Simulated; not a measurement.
**SrMg₂Sb₂: a line through a two-coordinate scan**

Aim: follow the energy of SrMg2Sb2 (P-3m1, No. 164; 5 atoms in the cell) along one coordinate, shift of Sb4 along [0 0 1], with the other held at volume per atom at fixed shape = 32.18 Å³.

Computed with an electronic-structure code (DFT PBE, scalar-relativistic, plane waves, PAW, unless a step's input says otherwise).

16 further runs of the same task are left out: 16 set aside as unsound or not needed.

## Step 1: The starting structure

Symmetry: P-3m1, No. 164, trigonal system. Conventional cell: a = 4.747 Å, b = 4.747 Å, c = 7.879 Å, α = 90.00°, β = 90.00°, γ = 120.00°. Around Sr (site symmetry -3m) lie 6 Sb at 3.40 Å. Mg (site symmetry 3m) has 4 Sb at 2.89 to 2.92 Å as nearest neighbours. Sb (site symmetry 3m) is surrounded by 4 Mg at 2.89 to 2.92 Å.

As a file:

```
Sr Mg Sb
1.0
     4.74669    0.00000    0.00000
    -2.37334    4.11075    0.00000
     0.00000    0.00000    7.87854
Sr Mg Sb
1 2 2
Direct
  0.00000 0.00000 0.00000
  0.33333 0.66667 0.62752
  0.66667 0.33333 0.37248
  0.33333 0.66667 0.25626
  0.66667 0.33333 0.74374
```

It is the result of an earlier relaxation at this level (volume 30.75 Å³/atom; gap on the mesh: 1.04 eV).

## Step 2: What is varied

Atoms count from 1 in the order of the input.

The energy is mapped over a free internal coordinate and the cell.

First coordinate, shift of Sb4 along [0 0 1], its symmetry partners moved as symmetry demands (measured in the relaxed cell): 7 values from −0.250 Å. Second coordinate, volume per atom at fixed shape: 7 values from 26.44 to 35.05 Å³.

Nothing else is relaxed (all other coordinates fixed). Energies count from the relaxed crystal. Points are written as (first, second).

## Step 3: Point (−0.250 Å, 32.18 Å³)

input.yaml reads:

```yaml
crystal:
  lattice:
    - [4.8194167443, 0.0, 0.0]
    - [-2.4097083721, 4.173737332, 0.0]
    - [0.0, 0.0, 7.9992624068]
  atoms:
    - { symbol: Sr, position: [0.0, 0.0, 0.0] }
    - { symbol: Mg, position: [0.3333333333, 0.6666666667, 0.6275168591] }
    - { symbol: Mg, position: [0.6666666667, 0.3333333333, 0.3724831409] }
    - { symbol: Sb, position: [0.3333333333, 0.6666666667, 0.2245322697] }
    - { symbol: Sb, position: [0.6666666667, 0.3333333333, 0.7754677303] }
basis:
  ecutwfc: 520.0
kpoints:
  mp_grid: { grid: [9, 9, 4] }
hamiltonian:
  xc: pbe
scf:
  occupations: { method: gaussian, width: 0.05 }
output:
  forces: true
  stress: true
  eigenvalues: true
```

Launch:

```console
> dft run input.yaml --threads 1 --pin off --max-ram 2048MiB --backend cpu --events-out ev --progress --plain --runs-dir out
```

Standard output (excerpt; [...] marks lines left out):

```text
Warning: RAYON_NUM_THREADS=1 ignored (pool sized by the plan → 1); use --threads N
[...]
Pseudopotentials: kind: paw
Pseudopotential: Sr, paw, valence charge 10, recommended cutoff 420 eV (normal), Sr.paw
Pseudopotential: Mg, paw, valence charge 10, recommended cutoff 420 eV (normal), Mg.paw
Pseudopotential: Sb, paw, valence charge 15, recommended cutoff 420 eV (normal), Sb.paw
Functional definition: PBE
[...]
Crystal: 5 atoms, lattice volume = 160.905 Å³
Basis set: ecut = 520 eV, 4307 PW (Γ), exchange–correlation on 72×72×120 points (8 copies of the dense FFT grid, shifted against one another)
Bands: 36, of which v1, the nominal top of the filled ones, is band 30 counted from 1 (29 counted from 0)
Symmetry: 12 space group operations
Space group: P-3m1 (ITA 164), of the structure as read, at distance tolerance 5.4e-5 Å
k-points: 43 of 324
[...]
SCF iter   1: F=—  HF=-20364.220165 eV  |F-HF|=—  |Δ(HF+E_count)|=         —  Δρ=1.67e-3  dr2=1.64e-2  ethr=1.77e-3  ⟨swp⟩=9.5  Hψ=8011  notcnv=0
[...]
SCF iter   7: F=-20364.219150 eV  HF=-20364.219150 eV  |F-HF|=9.33e-9  |Δ(HF+E_count)|=   1.58e-7  Δρ=3.79e-6  dr2=5.09e-8  ethr=1.67e-10  ⟨swp⟩=10.0  Hψ=7796  notcnv=0
[...]
SCF converged after 7 iterations
Free energy (F): -20364.219150 eV
[...]
E sigma→0 (E₀):  -20364.219150 eV
Fermi energy:    6.885128 eV
[...]
--- Forces (eV/Å), atoms counted from 1 ---
  atom   1  Sr     0.00000000     0.00000000     0.00000000
  atom   2  Mg    -0.00000000    -0.00000000     0.07523617
  atom   3  Mg     0.00000000     0.00000000    -0.07523617
  atom   4  Sb     0.00000000     0.00000000     1.36099655
  atom   5  Sb    -0.00000000     0.00000000    -1.36099655
[...]
--- Stress (GPa, compression-positive) ---
       -1.249222       0.000000      -0.000000
        0.000000      -1.249222      -0.000000
       -0.000000      -0.000000      -3.351723
  P = ⅓ Tr σ = -1.9501 GPa (-19.501 kbar)
--- Band table (eV; the first three rows and the last of 43) ---
[...]
```

Wall time 7.4 s (1 thread of Intel Xeon 6975P-C (Granite Rapids), shared host); peak memory 0.63 GiB.

On the map this point reads 84 meV/atom.

## Step 4: The run at (−0.083 Å, 32.18 Å³)

input.yaml, as its differences from that of step 3:

```diff
@@ -9,4 +9,4 @@
     - { symbol: Mg, position: [0.6666666667, 0.3333333333, 0.3724831409] }
-    - { symbol: Sb, position: [0.3333333333, 0.6666666667, 0.2245322697] }
-    - { symbol: Sb, position: [0.6666666667, 0.3333333333, 0.7754677303] }
+    - { symbol: Sb, position: [0.3333333333, 0.6666666667, 0.2456910033] }
+    - { symbol: Sb, position: [0.6666666667, 0.3333333333, 0.7543089967] }
 basis:
```

Launch:

```console
> dft run input.yaml --threads 1 --pin off --max-ram 2048MiB --backend cpu --events-out ev --progress --plain --runs-dir out
```

Standard output (excerpt; [...] marks lines left out):

```text
[...]
SCF converged after 7 iterations
Free energy (F): -20364.545906 eV
[...]
E sigma→0 (E₀):  -20364.545906 eV
Fermi energy:    6.801546 eV
[...]
--- Forces (eV/Å), atoms counted from 1 ---
  atom   1  Sr     0.00000000     0.00000000     0.00000000
  atom   2  Mg    -0.00000000    -0.00000000    -0.02611203
  atom   3  Mg     0.00000000     0.00000000     0.02611203
  atom   4  Sb     0.00000000    -0.00000000     0.54877899
  atom   5  Sb    -0.00000000     0.00000000    -0.54877899
[...]
--- Stress (GPa, compression-positive) ---
       -1.641343       0.000000      -0.000000
        0.000000      -1.641343      -0.000000
       -0.000000      -0.000000      -2.324173
  P = ⅓ Tr σ = -1.8690 GPa (-18.690 kbar)
--- Band table (eV; the first three rows and the last of 43) ---
[...]
```

Run time: 7.2 s. Hardware: 1 thread of Intel Xeon 6975P-C (Granite Rapids), shared host; peak memory 0.63 GiB.

That is 18 meV/atom from the zero.

## Step 5: Point (0.000 Å, 32.18 Å³)

input.yaml, as its differences from that of step 4:

```diff
@@ -9,4 +9,4 @@
     - { symbol: Mg, position: [0.6666666667, 0.3333333333, 0.3724831409] }
-    - { symbol: Sb, position: [0.3333333333, 0.6666666667, 0.2456910033] }
-    - { symbol: Sb, position: [0.6666666667, 0.3333333333, 0.7543089967] }
+    - { symbol: Sb, position: [0.3333333333, 0.6666666667, 0.2562640237] }
+    - { symbol: Sb, position: [0.6666666667, 0.3333333333, 0.7437359763] }
 basis:
@@ -23 +23,5 @@
   eigenvalues: true
+  write_density: true
+  write_potential: true
+  elf: true
+  volumetric_format: npy
```

Launch:

```console
> dft run input.yaml --threads 1 --pin off --max-ram 2048MiB --backend cpu --events-out ev --progress --plain --runs-dir out
```

Standard output (excerpt; [...] marks lines left out):

```text
Warning: RAYON_NUM_THREADS=1 ignored (pool sized by the plan → 1); use --threads N
[...]
[... 5 set-up lines as earlier in the session ...]
[...]
Crystal: 5 atoms, lattice volume = 160.905 Å³
Basis set: ecut = 520 eV, 4307 PW (Γ), exchange–correlation on 72×72×120 points (8 copies of the dense FFT grid, shifted against one another)
Bands: 36, of which v1, the nominal top of the filled ones, is band 30 counted from 1 (29 counted from 0)
[... 2 set-up lines as earlier in the session ...]
k-points: 43 of 324
[...]
SCF iter   1: F=—  HF=-20364.601987 eV  |F-HF|=—  |Δ(HF+E_count)|=         —  Δρ=1.62e-3  dr2=8.94e-3  ethr=1.77e-3  ⟨swp⟩=9.5  Hψ=7987  notcnv=0
[...]
SCF iter   7: F=-20364.600643 eV  HF=-20364.600643 eV  |F-HF|=2.68e-8  |Δ(HF+E_count)|=   4.24e-7  Δρ=3.88e-6  dr2=6.29e-8  ethr=1.67e-10  ⟨swp⟩=16.5  Hψ=14408  notcnv=0
[...]
SCF converged after 7 iterations
Free energy (F): -20364.600643 eV
[...]
E sigma→0 (E₀):  -20364.600643 eV
Fermi energy:    6.768257 eV
[...]
--- Forces (eV/Å), atoms counted from 1 ---
  atom   1  Sr    -0.00000000     0.00000000     0.00000000
  atom   2  Mg    -0.00000000    -0.00000000    -0.01211402
  atom   3  Mg     0.00000000     0.00000000     0.01211402
  atom   4  Sb    -0.00000000    -0.00000000     0.09202950
  atom   5  Sb     0.00000000     0.00000000    -0.09202950
[...]
--- Stress (GPa, compression-positive) ---
       -1.633505       0.000000      -0.000000
        0.000000      -1.633505      -0.000000
       -0.000000      -0.000000      -1.612899
  P = ⅓ Tr σ = -1.6266 GPa (-16.266 kbar)
--- Band table (eV; the first three rows and the last of 43) ---
[...]
```

Wall time 9.5 s (1 thread of Intel Xeon 6975P-C (Granite Rapids), shared host); peak memory 0.62 GiB.

Density in a lattice plane of the grid's cell (edges 4.82 and 8.00 Å, at 0.333 of the third edge), which holds Mg and Sb.

Ten even steps from ' ' (0.02 e/Å³) to '@' (21.05 e/Å³):
```
                            
                            
                            
                ..::::      
                --@@##..    
                ..==--..    
                            
                            
                            
                            
                            
                ::%%**      
                ::@@##..    
                            
                            
                            
                            
                            
                            
                            
```
Columns run along the first of these edges and rows up along the second, over one cell in 14 and 20 even steps from the bottom left corner. Atoms in the plane (fractional): Mg at (0.67, 0.37), Sb at (0.67, 0.74).

ELF in the same plane.

Values, 12 rows by 8 columns:
```
0.11 0.04 0.04 0.25 0.66 0.68 0.69 0.58
0.55 0.12 0.20 0.66 0.48 0.27 0.33 0.59
0.67 0.26 0.40 0.67 0.30 0.00 0.03 0.41
0.64 0.21 0.34 0.68 0.41 0.18 0.25 0.52
0.39 0.12 0.18 0.50 0.67 0.63 0.65 0.64
0.20 0.17 0.17 0.24 0.30 0.12 0.17 0.31
0.39 0.43 0.43 0.32 0.08 0.40 0.39 0.06
0.64 0.59 0.61 0.57 0.09 0.39 0.40 0.11
0.67 0.63 0.64 0.65 0.29 0.03 0.05 0.48
0.55 0.58 0.58 0.50 0.28 0.13 0.16 0.36
0.11 0.12 0.12 0.11 0.08 0.06 0.06 0.09
0.04 0.08 0.06 0.04 0.16 0.32 0.28 0.10
```
Columns run along the first of these edges and rows up along the second, over one cell in 8 and 12 even steps from the bottom left corner. Atoms in the plane (fractional): Mg at (0.67, 0.37), Sb at (0.67, 0.74).

Both are smooth fields of the valence electrons: close to the nuclei they are not physical.

The highest ELF values outside the cores: 0.77 on the Mg–Sb line, 1.5 Å from Mg; 0.71 beside Sb, off the lines to its neighbours, 1.5 Å from Sb.

That is 8 meV/atom from the zero.

## Step 6: A further run, with the input changed

input.yaml, as its differences from that of step 5:

```diff
@@ -19,9 +19,7 @@
   occupations: { method: gaussian, width: 0.05 }
+  mixing: { algorithm: anderson, beta: 1.5, ndim: 1, preconditioner: none }
+  max_iter: 50
 output:
   forces: true
+  eigenvalues: true
   stress: true
-  eigenvalues: true
-  write_density: true
-  write_potential: true
-  elf: true
-  volumetric_format: npy
```

Launch:

```console
> dft run input.yaml --threads 1 --pin off --max-ram 2048MiB --backend cpu --events-out ev --progress --plain --runs-dir out
```

Standard output:

```text
Error: invalid value for `scf.mixing.beta`: must be finite and in (0, 1]; got 1.5
```

Wall time 0.02 s (1 thread of Intel Xeon 6975P-C (Granite Rapids), shared host); peak memory 0.042 GiB.

## Step 7: Reading the log

Nothing was computed: the input was turned down at the start. It says: «invalid value for `scf.mixing.beta`: must be finite and in (0, 1]; got 1.5»

The suspect setting: scf.mixing.beta is 1.5. The number typed is not permitted for that setting.

The cure: delete scf.mixing.beta (the default then holds).

## Step 8: Point (0.083 Å, 32.18 Å³)

input.yaml, as its differences from that of step 5:

```diff
@@ -9,4 +9,4 @@
     - { symbol: Mg, position: [0.6666666667, 0.3333333333, 0.3724831409] }
-    - { symbol: Sb, position: [0.3333333333, 0.6666666667, 0.2562640237] }
-    - { symbol: Sb, position: [0.6666666667, 0.3333333333, 0.7437359763] }
+    - { symbol: Sb, position: [0.3333333333, 0.6666666667, 0.2668370441] }
+    - { symbol: Sb, position: [0.6666666667, 0.3333333333, 0.7331629559] }
 basis:
@@ -23,5 +23 @@
   eigenvalues: true
-  write_density: true
-  write_potential: true
-  elf: true
-  volumetric_format: npy
```

Launch:

```console
> dft run input.yaml --threads 1 --pin off --max-ram 2048MiB --backend cpu --events-out ev --progress --plain --runs-dir out
```

Standard output (excerpt; [...] marks lines left out):

```text
Warning: RAYON_NUM_THREADS=1 ignored (pool sized by the plan → 1); use --threads N
[...]
[... 5 set-up lines as earlier in the session ...]
[...]
Crystal: 5 atoms, lattice volume = 160.905 Å³
Basis set: ecut = 520 eV, 4307 PW (Γ), exchange–correlation on 72×72×120 points (8 copies of the dense FFT grid, shifted against one another)
Bands: 36, of which v1, the nominal top of the filled ones, is band 30 counted from 1 (29 counted from 0)
[... 2 set-up lines as earlier in the session ...]
k-points: 43 of 324
[...]
SCF iter   1: F=—  HF=-20364.576124 eV  |F-HF|=—  |Δ(HF+E_count)|=         —  Δρ=1.56e-3  dr2=7.74e-3  ethr=1.77e-3  ⟨swp⟩=9.5  Hψ=7982  notcnv=0
[...]
SCF iter   8: F=-20364.574601 eV  HF=-20364.574601 eV  |F-HF|=3.67e-9  |Δ(HF+E_count)|=   4.29e-8  Δρ=1.29e-6  dr2=6.12e-9  ethr=1.67e-10  ⟨swp⟩=9.2  Hψ=6729  notcnv=0
[...]
SCF converged after 8 iterations
Free energy (F): -20364.574601 eV
[...]
E sigma→0 (E₀):  -20364.574601 eV
Fermi energy:    6.741236 eV
[...]
--- Forces (eV/Å), atoms counted from 1 ---
  atom   1  Sr     0.00000000    -0.00000000     0.00000000
  atom   2  Mg     0.00000000    -0.00000000     0.06545916
  atom   3  Mg     0.00000000     0.00000000    -0.06545916
  atom   4  Sb    -0.00000000    -0.00000000    -0.40801889
  atom   5  Sb     0.00000000     0.00000000     0.40801889
[...]
--- Stress (GPa, compression-positive) ---
       -1.501845       0.000000      -0.000000
        0.000000      -1.501845      -0.000000
       -0.000000      -0.000000      -0.707125
  P = ⅓ Tr σ = -1.2369 GPa (-12.369 kbar)
--- Band table (eV; the first three rows and the last of 43) ---
[...]
```

It took 7.5 s on 1 thread of Intel Xeon 6975P-C (Granite Rapids), shared host; peak memory 0.63 GiB.

On the map this point reads 13 meV/atom.

## Step 9: Point (0.167 Å, 32.18 Å³)

input.yaml, as its differences from that of step 8:

```diff
@@ -9,4 +9,4 @@
     - { symbol: Mg, position: [0.6666666667, 0.3333333333, 0.3724831409] }
-    - { symbol: Sb, position: [0.3333333333, 0.6666666667, 0.2668370441] }
-    - { symbol: Sb, position: [0.6666666667, 0.3333333333, 0.7331629559] }
+    - { symbol: Sb, position: [0.3333333333, 0.6666666667, 0.2774227573] }
+    - { symbol: Sb, position: [0.6666666667, 0.3333333333, 0.7225772427] }
 basis:
```

Launch:

```console
> dft run input.yaml --threads 1 --pin off --max-ram 2048MiB --backend cpu --events-out ev --progress --plain --runs-dir out
```

Standard output (excerpt; [...] marks lines left out):

```text
[...]
SCF converged after 8 iterations
Free energy (F): -20364.459275 eV
[...]
E sigma→0 (E₀):  -20364.459275 eV
Fermi energy:    6.720752 eV
[...]
--- Forces (eV/Å), atoms counted from 1 ---
  atom   1  Sr     0.00000000     0.00000000     0.00000000
  atom   2  Mg    -0.00000000    -0.00000000     0.22497199
  atom   3  Mg     0.00000000     0.00000000    -0.22497199
  atom   4  Sb    -0.00000000    -0.00000000    -0.96448972
  atom   5  Sb     0.00000000     0.00000000     0.96448972
[...]
--- Stress (GPa, compression-positive) ---
       -1.259668       0.000000      -0.000000
        0.000000      -1.259668      -0.000000
       -0.000000      -0.000000       0.462723
  P = ⅓ Tr σ = -0.6855 GPa (-6.855 kbar)
--- Band table (eV; the first three rows and the last of 43) ---
[...]
```

Wall time 8.5 s (1 thread of Intel Xeon 6975P-C (Granite Rapids), shared host); peak memory 0.6 GiB.

On the map this point reads 36 meV/atom.

## Step 10: Point (0.250 Å, 32.18 Å³)

input.yaml, as its differences from that of step 9:

```diff
@@ -9,4 +9,4 @@
     - { symbol: Mg, position: [0.6666666667, 0.3333333333, 0.3724831409] }
-    - { symbol: Sb, position: [0.3333333333, 0.6666666667, 0.2774227573] }
-    - { symbol: Sb, position: [0.6666666667, 0.3333333333, 0.7225772427] }
+    - { symbol: Sb, position: [0.3333333333, 0.6666666667, 0.2879957777] }
+    - { symbol: Sb, position: [0.6666666667, 0.3333333333, 0.7120042223] }
 basis:
```

Launch:

```console
> dft run input.yaml --threads 1 --pin off --max-ram 2048MiB --backend cpu --events-out ev --progress --plain --runs-dir out
```

Standard output (excerpt; [...] marks lines left out):

```text
Warning: RAYON_NUM_THREADS=1 ignored (pool sized by the plan → 1); use --threads N
[...]
[... 5 set-up lines as earlier in the session ...]
[...]
Crystal: 5 atoms, lattice volume = 160.905 Å³
Basis set: ecut = 520 eV, 4307 PW (Γ), exchange–correlation on 72×72×120 points (8 copies of the dense FFT grid, shifted against one another)
Bands: 36, of which v1, the nominal top of the filled ones, is band 30 counted from 1 (29 counted from 0)
[... 2 set-up lines as earlier in the session ...]
k-points: 43 of 324
[...]
SCF iter   1: F=—  HF=-20364.245236 eV  |F-HF|=—  |Δ(HF+E_count)|=         —  Δρ=1.36e-3  dr2=4.98e-3  ethr=1.77e-3  ⟨swp⟩=9.0  Hψ=7908  notcnv=0
[...]
SCF iter   8: F=-20364.244095 eV  HF=-20364.244095 eV  |F-HF|=4.54e-8  |Δ(HF+E_count)|=   8.83e-8  Δρ=3.47e-6  dr2=5.01e-8  ethr=1.67e-10  ⟨swp⟩=7.6  Hψ=7968  notcnv=0
[...]
SCF converged after 8 iterations
Free energy (F): -20364.244095 eV
[...]
E sigma→0 (E₀):  -20364.244095 eV
Fermi energy:    6.705882 eV
[...]
--- Forces (eV/Å), atoms counted from 1 ---
  atom   1  Sr    -0.00000000     0.00000000     0.00000000
  atom   2  Mg     0.00000000    -0.00000000     0.48774699
  atom   3  Mg    -0.00000000     0.00000000    -0.48774699
  atom   4  Sb    -0.00000000    -0.00000000    -1.59371771
  atom   5  Sb     0.00000000     0.00000000     1.59371771
[...]
--- Stress (GPa, compression-positive) ---
       -0.923774       0.000000      -0.000000
        0.000000      -0.923774      -0.000000
       -0.000000      -0.000000       1.978600
  P = ⅓ Tr σ = 0.0437 GPa (0.437 kbar)
--- Band table (eV; the first three rows and the last of 43) ---
[...]
```

It took 8.6 s on 1 thread of Intel Xeon 6975P-C (Granite Rapids), shared host; peak memory 0.63 GiB.

Energy on the map's scale: 79 meV/atom.

## Step 11: Results

| shift of Sb4 along [0 0 1], its symmetry partners moved as symmetry demands (measured in the relaxed cell) (Å) | step | energy (meV/atom) | slope (meV/atom per Å) | pressure (GPa) | band gap on the k-mesh (eV) | largest force on an atom (eV/Å) |
| --- | --- | --- | --- | --- | --- | --- |
| −0.250 | 3 | 84 | −553 | −1.95 | 1.127 | 1.36 |
| −0.167 | – | 44 | −394 | −1.97 | 1.123 | 0.97 |
| −0.083 | 4 | 18 | −223 | −1.87 | 1.102 | 0.55 |
| 0.000 | 5 | 8 | −37 | −1.63 | 1.071 | 0.09 |
| 0.083 | 8 | 13 | 166 | −1.24 | 1.033 | 0.41 |
| 0.167 | 9 | 36 | 392 | −0.69 | 0.985 | 0.96 |
| 0.250 | 10 | 79 | 647 | 0.04 | 0.927 | 1.59 |

Energies count from the relaxed crystal. Rows without a step come from runs not printed here or follow by symmetry. Slopes come from the forces (and the stress, where the cell changes), not from differences of energies.

```csv
run,outcome
"step 6, run with mixing.algorithm anderson, mixing.beta 1.5, mixing.ndim 1, preconditioner none (against step 5)",refused
```

In words: Along the line the energy is lowest at 0.000 Å, 8 meV/atom from the zero. Energies and slopes round the minimum, fitted together, put the minimum at 0.0158 Å, with a curvature of about 2400 meV/atom per Å². The highest point computed, at −0.250 Å, lies 76 meV/atom above the lowest. This is one cut through a surface in two coordinates; the map's lowest point lies off it. These runs have no spin-orbit coupling; with Sb it would split and shift bands.

The gaps are Kohn-Sham values of a semilocal functional, not quasiparticle or optical gaps. Such gaps usually fall short of the measured ones; spin-orbit coupling, left out here, narrows gaps with Sb, so the two errors partly cancel.
